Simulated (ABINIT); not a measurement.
Runs of ABINIT 10.8.3 (patched build) on InTe. It takes space group Fm-3m (No. 225, cubic). The conventional cell has a = 6.160 Å, b = 6.160 Å, c = 6.160 Å, α = 90.00°, β = 90.00°, γ = 90.00°. Te (site symmetry m-3m) is surrounded by 6 In at 3.08 Å. Around In (site symmetry m-3m) lie 6 Te at 3.08 Å. 

```tsv
task	level	potentials or basis	spin	k mesh	cutoff (eV)	fine-grid cutoff	gap on the mesh (eV)	V0 of scaled cells (Å³/atom)	B0 (GPa)
single point	PBE	JTH PAW PBE v2.0	off	6 × 6 × 6	463	925.187 eV	none	-	-
equation of state	LDA	JTH PAW LDA v2.0 sp	off	8 × 8 × 8	408	816.342 eV	-	28.59	(a)
band structure	BP86	JTH PAW PBE v2.0	SOC, no magnetisation	8 × 8 × 8	463	925.187 eV	none	-	-
equation of state	SOGGA	JTH PAW PBE v2.0	off	8 × 8 × 8	463	925.187 eV	-	28.75	52
band structure	AM05	JTH PAW PBE v2.0	off	8 × 8 × 8	463	925.187 eV	none	-	-
band structure	RPBE	JTH PAW PBE v2.0	off	8 × 8 × 8	463	925.187 eV	none	-	-
band structure	LDA-PZ	JTH PAW LDA v2.0	off	8 × 8 × 8	463	925.187 eV	none	-	-
```

Alike in all rows: cell as given; smearing fermi-dirac 0.05 eV.

Q: Fill in the values left out.

A: (a) 54.

Caveats: the PAW data sets were made with another functional, which shifts forces and pressure a little (some runs); spin-orbit coupling is left out, which moves the levels of the heavy elements (some runs); pressures at fixed basis lie under the slope of the energies (some runs); this set keeps more shells in the core, which shifts pressures and gaps (some runs).

A k mesh can miss the band edges, and rows without SOC leave out spin-orbit coupling on In, Te.

A gap of «none» marks a metal or a gap under the smearing width.

Wall time of the runs with 2 atoms in the input: PBE single point, 11 s; LDA equation of state, 48 s; RPBE band structure, 58 s; LDA-PZ band structure, 64 s; AM05 band structure, 90 s; SOGGA equation of state, 2.4 min; BP86 band structure with spin-orbit coupling, 7.6 min. They ran on one thread of Arm Neoverse V1. Launch command: `abinit run.abi > log 2>&1`. This isn't a like-for-like benchmark. The hosts were shared with other jobs, which can slow a run.
